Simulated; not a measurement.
# CuPd (Skaergaardite) (Pm-3m): further runs

Runs on CuPd (Skaergaardite). Level: PBEsol. Tasks: band structure.

Everything below comes from runs of the program. Logs are shortened: lines on timing, memory, paths and dates and some standing lists are left out, and cuts for length are marked.

## (1) The structure

It takes space group Pm-3m (No. 221, cubic). The conventional cell has a = 2.988 Å, b = 2.988 Å, c = 2.988 Å, α = 90.00°, β = 90.00°, γ = 90.00°. Pd (site symmetry m-3m) is surrounded by 8 Cu at 2.59 Å. Cu (site symmetry m-3m) has 8 Pd at 2.59 Å as nearest neighbours.

## (2) Band structure, PBEsol

Input file input.yaml:

```yaml
crystal:
  lattice:
    - [2.988, 0.0, 0.0]
    - [0.0, 2.988, 0.0]
    - [0.0, 0.0, 2.988]
  atoms:
    - { symbol: Pd, position: [0.5, 0.5, 0.5] }
    - { symbol: Cu, position: [0.0, 0.0, 0.0] }
kpoints:
  mp_grid: { grid: [9, 9, 9] }
  band_path:
    path:
      - [0.0, 0.0, 0.0]
      - [0.0, 0.5, 0.0]
      - [0.5, 0.5, 0.0]
      - [0.0, 0.0, 0.0]
      - [0.5, 0.5, 0.5]
      - [0.0, 0.5, 0.0]
    npoints: 8
scf:
  occupations: { method: fermi_dirac, width: 0.05 }
hamiltonian:
  xc: pbesol
  pseudopotentials: { kind: all_electron, datasets: crystal }
output:
  forces: true
  stress: true
  eigenvalues: true
```

Potentials or basis: all-electron PAW datasets made for the crystal.

Launch:

```bash
> dft run input.yaml --threads 1 --pin off --max-ram 3072MiB --backend cpu --events-out ev --progress --plain --runs-dir out
```

Standard output:

```text
Warning: RAYON_NUM_THREADS=1 ignored (pool sized by the plan → 1); use --threads N
hamiltonian.pseudopotentials.datasets: crystal makes datasets for this crystal and solves the spheres of its atoms anew in each pass: cutoff 300.0 eV, the density's 1200.0 eV; for an error of 0.50 meV an atom under PBE, 1.0 meV for the cell; an energy difference from a run of another recipe may be off by several times the error for the cell, under r2SCAN by more, where some 0.1 meV an atom stays at smaller errors; Cu in spheres of 1.270 Å, 11 of its electrons in bands, 8 on its site; Pd in spheres of 1.312 Å, 10 of its electrons in bands, 8 on its site; only band paths and densities of states list, in semicore columns, the levels of the semicore shells that are solved separately: 3s of Cu, 3p of Cu, 4s of Pd, 4p of Pd
Engine: dft, x86_64-unknown-linux-gnu
Pseudopotentials: kind: all_electron
Pseudopotential: Pd, paw, valence charge 18, recommended cutoff 300 eV (normal), crystal/all_electron/pbesol/scalar/gaussian/Pd, Koelling and Harmon's equation, gaussian nucleus
Pseudopotential: Cu, paw, valence charge 19, recommended cutoff 300 eV (normal), crystal/all_electron/pbesol/scalar/gaussian/Cu, Koelling and Harmon's equation, gaussian nucleus
Functional definition: PBEsol
  exchange = pbesol_x
  correlation = pbesol_c
Crystal: 2 atoms, lattice volume = 26.677 Å³
Basis set: ecut = 300 eV, 305 PW (Γ), exchange–correlation on 36×36×36 points (8 copies of the dense FFT grid, shifted against one another)
Bands: 15, of which v1, the nominal top of the filled ones, is band 11 counted from 1 (10 counted from 0)
Symmetry: 48 space group operations
Space group: Pm-3m (ITA 221), of the structure as read, at distance tolerance 3.0e-5 Å
k-points: 35 of 729
Non-local potential: Pd, projectors of the file, l = 0: 1, l = 1: 1, l = 2: 2
Non-local potential: Cu, projectors of the file, l = 0: 1, l = 1: 1, l = 2: 2
PAW form: soft (Blöchl's): semilocal exchange-correlation on the pseudo side does not see the compensation charge
PAW one-centre angular grid: Pd, 590 points (default); XC on its mesh's 1861 points in the sphere
PAW one-centre angular grid: Cu, 590 points (default); XC on its mesh's 1899 points in the sphere
Initial density: superposition of atomic densities (neutral atoms: chi_scale 0, normalization atom)
Initial wavefunctions: pseudopotential atomic-orbital guess
Functional: x = pbesol(κ = 0.804, μ = 0.12345679012345678), c = pbesol(β = 0.046)
iter 1 solved again at ethr=3.59e-2 eV; its pass at ethr=1.00e-1 eV (dr2=7.53e0 eV) is discarded
SCF iter   1: F=—  HF=-182240.050120 eV  |F-HF|=—  |Δ(HF+E_count)|=         —  Δρ=1.75e-1  dr2=7.60e0  ethr=3.59e-2  ⟨swp⟩=2.1  Hψ=2822  notcnv=0
preconditioner: auto → none  [metal: Δε(μ)=0.014 eV  Ē_g=9.817 eV  σ=0.050 eV  W_gap=0.07  n_scr=6 (ndim 8)  ℏωp=32.9 eV  f_vac=0.000  D(μ)=2.12/eV (n_scr^D=26)  sad-step TF]
SCF iter   2: F=—  HF=-182240.954566 eV  |F-HF|=—  |Δ(HF+E_count)|=   9.04e-1  Δρ=1.31e-1  dr2=5.26e0  ethr=3.59e-2  ⟨swp⟩=3.0  Hψ=1373  notcnv=0
SCF iter   3: F=—  HF=-182238.731577 eV  |F-HF|=—  |Δ(HF+E_count)|=    2.22e0  Δρ=4.31e-2  dr2=6.66e-1  ethr=2.50e-2  ⟨swp⟩=3.0  Hψ=1283  notcnv=0  defer=1
iter 4 solved again at ethr=1.64e-4 eV; its pass at ethr=3.17e-3 eV (dr2=3.44e-2 eV) is discarded
SCF iter   4: F=—  HF=-182238.607505 eV  |F-HF|=—  |Δ(HF+E_count)|=   1.24e-1  Δρ=1.11e-2  dr2=3.51e-2  ethr=1.64e-4  ⟨swp⟩=2.2  Hψ=2322  notcnv=0  defer=2
SCF iter   5: F=—  HF=-182238.593533 eV  |F-HF|=—  |Δ(HF+E_count)|=   1.40e-2  Δρ=2.89e-3  dr2=1.85e-3  ethr=1.64e-4  ⟨swp⟩=2.2  Hψ=1028  notcnv=0
SCF iter   6: F=—  HF=-182238.596920 eV  |F-HF|=—  |Δ(HF+E_count)|=   3.39e-3  Δρ=4.92e-3  dr2=6.41e-3  ethr=8.82e-6  ⟨swp⟩=3.0  Hψ=1175  notcnv=0
SCF iter   7: F=—  HF=-182238.597781 eV  |F-HF|=—  |Δ(HF+E_count)|=   8.61e-4  Δρ=5.70e-4  dr2=9.68e-5  ethr=8.82e-6  ⟨swp⟩=3.0  Hψ=1182  notcnv=0
SCF iter   8: F=—  HF=-182238.597779 eV  |F-HF|=—  |Δ(HF+E_count)|=   2.48e-6  Δρ=1.25e-4  dr2=4.11e-6  ethr=4.61e-7  ⟨swp⟩=2.1  Hψ=1154  notcnv=0  defer=1
SCF iter   9: F=—  HF=-182238.597779 eV  |F-HF|=—  |Δ(HF+E_count)|=   8.22e-8  Δρ=9.24e-5  dr2=3.18e-6  ethr=1.96e-8  ⟨swp⟩=2.2  Hψ=911  notcnv=0
SCF iter  10: F=-182238.597778 eV  HF=-182238.597778 eV  |F-HF|=3.54e-8  |Δ(HF+E_count)|=   8.28e-7  Δρ=8.94e-6  dr2=2.48e-8  ethr=1.51e-8  ⟨swp⟩=2.1  Hψ=904  notcnv=0
SCF 1 converged in 10 iterations: F = -182238.597776 eV  dr2 = 2.48e-8
  Residual-converged pass: ⟨swp⟩=4.0  Hψ=1476  notcnv=0  max |occ|·‖R‖ = 5.0e-6 eV (tolerance 5.3e-6 eV)  dr2=2.19e-8  dr2_onsite=2.05e-8  max |Δocc| = 4.9e-10
NSCF: frozen V_eff on 41 k-points
SCF converged after 10 iterations
Free energy (F): -182238.597776 eV
Harris-Foulkes:  -182238.597776 eV  (|F-HF|=3.54e-8)
Internal energy: -182238.583368 eV  (E = F + TS)
E sigma→0 (E₀):  -182238.590572 eV
Entropy (-TS):   -0.014409 eV (-7.204 meV/atom)
Past the cutoff: the bands carry plane waves up to 1.75 times it, of which those up to 1.5 times it add -0.000467 eV an atom, each by itself; the spheres take 0.000305 eV an atom off the energy for waves past 1.75 times it
By the cutoff:   a pressure is off by up to 0.009 GPa (1.2 times the spheres' own share and the shells' term, over an atom's volume, and 0.004 GPa: a bound that held against runs at twice the plane waves)
Past the cutoffs: a stress includes 0.0026 GPa for waves and charges beyond them, in addition to the slope of what the spheres take
In the spheres:  the bands' charges fall short by 2.5e-7 e at most (sound up to 1e-3), those of shells solved beside the bands by 5.7e-7 e (sound up to 5e-4)
Fermi energy:    18.644929 eV
--- Per-component energies (eV) ---
  E_band       = 343.189208
  E_kinetic    = 252.694723
  E_local      = -3501.852812  (includes V_loc(G=0)·N_el)
  E_nonlocal   = 237.986472
  E_hartree    = 1884.165448
  E_xc         = -111.499462
  E_vxc        = -128.344112  (∫ρ·V_xc dr)
  E_paw        = -186041.698872  (= ΣΔE_a)
  E_vpaw       = -11332.089232  (= ΣTr[D̂ρ^β])
  E_ewald      = -6004.847285
  E_smearing   = -0.014409  (= −TS)
  E_closure    = 11046.468421  (closes the sum)
  Σ components = -182238.597776   (vs F -182238.597776, Δ=0.00e0)
  The terms above E_closure are by the made datasets' own strengths, without shells solved beside the bands.
--- Forces (eV/Å), atoms counted from 1 ---
  atom   1  Pd     0.00000000     0.00000000    -0.00000000
  atom   2  Cu    -0.00000000     0.00000000     0.00000000
  max |Σ_I F_I| component: 7.36e-30 eV/Å
--- Stress (GPa, compression-positive) ---
       -4.561409      -0.000000       0.000000
        0.000000      -4.561409       0.000000
        0.000000       0.000000      -4.561409
  P = ⅓ Tr σ = -4.5614 GPa (-45.614 kbar)
  It holds what live shells' own plane waves past their cutoff add
--- Band table (eV; the first three rows and the last of 35) ---
  k-point 0: bands = ["10.8187", "14.1308", "14.1308", "16.2300", "16.2300", "16.2300", "17.5673", "17.5673", "18.5354", "18.5354", "18.5354", "27.5323", "27.5323"]
  k-point 1: bands = ["11.0556", "14.2253", "14.2490", "16.2281", "16.2281", "16.2920", "17.4699", "17.6059", "18.3200", "18.3200", "18.4672", "26.1965", "28.0144"]
  k-point 2: bands = ["11.7357", "14.4969", "14.5438", "16.2380", "16.2380", "16.4698", "17.1897", "17.7117", "17.8140", "17.8140", "18.2735", "23.7649", "29.3115"]
  k-point 34: bands = ["14.6687", "14.8004", "14.8004", "16.0323", "16.0323", "16.0426", "17.4498", "17.4498", "18.3904", "18.3904", "24.4710", "25.4029", "26.1638"]
```

Run time: 5.2 s. Hardware: 1 thread of AMD EPYC 9R45 (Zen 5), shared host; peak memory 0.54 GiB.

What came out:

```yaml
Free_energy: -182238.5978 eV
Pressure: -4.6 GPa
Band_gap_along_the_path: none (metal or under the smearing width)
```

Levels at the corners of the path, in eV from the Fermi level:
```
point  band 9  band 10  band 11  band 12  band 13  band 14
    Γ   -0.11    -0.11    -0.11     8.89     8.89     8.89
    X   -1.57    -1.01    -0.59     1.11    14.56    15.85
    M    0.04     0.04     0.80     0.80     6.74     6.86
    Γ   -0.11    -0.11    -0.11     8.89     8.89     8.89
    R   -0.18    -0.18     6.33     7.90     7.90     7.90
    X   -1.57    -1.01    -0.59     1.11    14.56    15.85
```

## (3) Band structure, PBEsol

Changes to input.yaml since step 2:

```diff
@@ -23,3 +23,6 @@
   xc: pbesol
-  pseudopotentials: { kind: all_electron, datasets: crystal }
+  pseudopotentials:
+    kind: all_electron
+    lapw: { basis_error: 0.001 }
+    dirac_shells: { Cu: ["2p"], Pd: ["3p", "3d"] }
 output:
```

Potentials or basis: all-electron LAPW, inner shells corrected to Dirac's equation.

Launch:

```bash
> dft run input.yaml --threads 1 --pin off --max-ram 3072MiB --backend cpu --events-out ev --progress --plain --runs-dir out
```

It took 4.9 s on 1 thread of AMD EPYC 9R45 (Zen 5), shared host; peak memory 0.38 GiB.

The run converged. Its results:

| Property | Result |
| --- | --- |
| Free energy | -182267.7359 eV |
| Pressure | -4.5 GPa |
| Band gap along the path | none (metal or under the smearing width) |

Levels at the corners of the path, in eV from the Fermi level:
```
point  band 22  band 23  band 24  band 25  band 26  band 27
    Γ    -0.11    -0.11    -0.11     8.89     8.89     8.89
    X    -1.57    -1.01    -0.59     1.11    14.56    15.85
    M     0.04     0.04     0.80     0.80     6.74     6.86
    Γ    -0.11    -0.11    -0.11     8.89     8.89     8.89
    R    -0.18    -0.18     6.33     7.90     7.90     7.90
    X    -1.57    -1.01    -0.59     1.11    14.56    15.85
```
